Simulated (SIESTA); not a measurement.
The system is HgF2.

```
CELL_PARAMETERS angstrom
0.00000 2.77000 2.77000
2.77000 0.00000 2.77000
2.77000 2.77000 0.00000
ATOMIC_POSITIONS crystal
Hg 0.00000 0.00000 0.00000
F 0.75000 0.75000 0.75000
F 0.25000 0.25000 0.25000
```

Base run:

```yaml
Program: SIESTA 5.4.2
Functional: LDA
Potentials_or_basis: PseudoDojo 0.4 standard (LDA files)
Basis: DZP (energy shift 0.003 Ry; two zetas on semicore shells)
Grid_cutoff: 800 Ry
Energy_shift: 0.003 Ry
k_mesh: 8 × 8 × 8
Occupations: fermi-dirac, width 0.05 eV
Spin: no spin polarisation
```

Its results: band gap on the k mesh 1.09 eV, direct; pressure -5.8 GPa.

Question: The run is repeated on the same cell with these changes: functional from LDA to PBEsol; potentials or basis from PseudoDojo 0.4 standard (LDA files) to PseudoDojo 0.4 standard (PBEsol files). What comes out?

Answer: Band gap on the k mesh 1.19 eV, direct; pressure -0.8 GPa.

Caveats: short orbitals over semicore shells can move pressures by several GPa; the valence orbitals were made in a potential fitted to the semicore shell under them, which widens gaps by tenths of an eV or more; spin-orbit coupling is left out, which moves the levels of the heavy elements; the basis of atomic orbitals isn't converged, which shifts pressures, moduli and gaps.

Not every run made on this cell is shown here.

Wall-clock times with 3 atoms in the input: LDA band structure, 22 s; PBEsol band structure, 23 s. They ran on one thread of Arm Neoverse V1. Launch command of the longer: `siesta HgF2.fdf > HgF2.out 2>&1`. Each time covers all that its run computed. The hosts were shared with other jobs, which can slow a run.
